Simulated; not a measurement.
# Field gradients of Ti4AlN3 from run to run

Cell of run 1: a structure deposited in the COD, ions relaxed with PBE at fixed cell.

Space group P6_3/mmc (No. 194); a = 2.9910, c = 23.3960 Å, γ = 120.00°.

| site | Wyckoff | site symmetry | x | y | z |
| --- | --- | --- | --- | --- | --- |
| Ti1 | 4e | 3m. | 0.0000 | 0.0000 | 0.1544 |
| Ti5 | 4f | 3m. | 0.3333 | 0.6667 | 0.0539 |
| Al | 2c | -6m2 | 0.3333 | 0.6667 | 0.2500 |
| N11 | 2a | -3m. | 0.0000 | 0.0000 | 0.0000 |
| N13 | 4f | 3m. | 0.6667 | 0.3333 | 0.1057 |

One atom of each set is listed.

All runs are DFT with the program (plane waves and PAW, scalar-relativistic unless spin–orbit coupling is named, Γ-centred meshes, Fermi–Dirac smearing where given) in this cell.

Run 1: PBE, atoms relaxed; 420 eV, 14×14×2 k-points, smearing 0.05 eV.
Run 2: r2SCAN, at the relaxed atoms; 500 eV, 14×14×2 k-points, smearing 0.05 eV.
Run 3: LDA, at the relaxed atoms; 420 eV, 14×14×2 k-points, smearing 0.05 eV.
Run 4: PBEsol, at the relaxed atoms; 420 eV, 14×14×2 k-points, smearing 0.05 eV.

```tsv
run	Ti1 V_zz (η)	Al V_zz (η)	N13 V_zz (η)
1	1.41 (0.00)	-4.20 (0.00)	0.14 (0.00)
2	?	?	?
3	1.47 (0.00)	-4.29 (0.00)	0.15 (0.00)
4	1.44 (0.00)	-4.14 (0.00)	0.14 (0.00)
```

V_zz in 10²¹ V/m²; 3 of the 5 sets of like atoms are followed.

(1) Estimate the row of run 2.

Answers

(1) Ti1: 1.33 (0.00); Al: -4.09 (0.00); N13: 0.16 (0.00). It lies nearest to run 4, from whose tensors on these sites it differs by 0.11 at most (largest principal value of the difference, on Ti1).

With these PAW files V_zz is typically within 2 to 3 % of all-electron values, but misses above 10 % occur on Al. In runs 1, 2, 3, 4 there is no gap above 0.1 eV, so the gradients can move by 10 % or more with the k-mesh. In runs 3, 4 the atoms aren't at the calculated equilibrium (largest force 0.54, 0.32 eV/Å). The cell isn't the equilibrium one in runs 3, 4 (calculated pressure -11, -6 GPa), and the entry's cell may itself be off.

Run times: 4 timed runs behind this (inputs of 16 atoms) took 14 to 70 s of wall time each, on 4 threads of Intel Xeon Platinum 8259CL (Skylake/Cascade Lake). Launch command: `dft run input.yaml --threads 4 --pin off --max-ram 8192MiB --backend cpu --events-out ev --progress --plain --runs-dir out`. The hosts were shared, so the times are rough. The program was a development build.
